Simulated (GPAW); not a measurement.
ZrSeS:

```
Zr Se S
1.0
     3.75002    0.00000    0.00000
    -1.87501    3.24762    0.00000
     0.00000    0.00000    6.23482
Zr Se S
1 1 1
Direct
  0.00000 0.00000 0.01251
  0.66667 0.33333 0.75338
  0.33333 0.66667 0.23411
```

The cell comes from a database or a generator and needn't be the stable form of this composition.

Base run:

| Property | Result |
| --- | --- |
| Program | GPAW 26.7.0 |
| Functional | PBEsol |
| Potentials or basis | PAW data sets generated in the run's folder for this functional |
| Cutoff | 600 eV |
| Basis | pw |
| k mesh | 7 × 7 × 4 |
| Occupations | fermi-dirac, width 0.05 eV |
| Spin | no spin polarisation |
| Hubbard terms | Zr d U = 6 eV |

Its results: band gap on the k mesh 1.59 eV, indirect (least direct gap 2.45 eV); pressure 2.6 GPa; largest force 0.478 eV/Å.

The run is repeated on the same cell with these changes: hubbard terms from Zr d U = 6 eV to Zr d U = 3 eV. What comes out?

Band gap on the k mesh 1.10 eV, indirect (least direct gap 1.82 eV); pressure -0.1 GPa; largest force 0.131 eV/Å.

Caveats: this functional lacks dispersion, which binds the layers, so the pressure and a relaxed spacing across them are unreliable.

A k mesh can miss the band edges.

Not every run made on this cell is shown here.

Two timed runs behind this (PBEsol+U band structure; inputs of 3 atoms) took 2.1 min of wall time each, on one thread of Arm Neoverse V1. The hosts were shared with other jobs, which can slow a run.
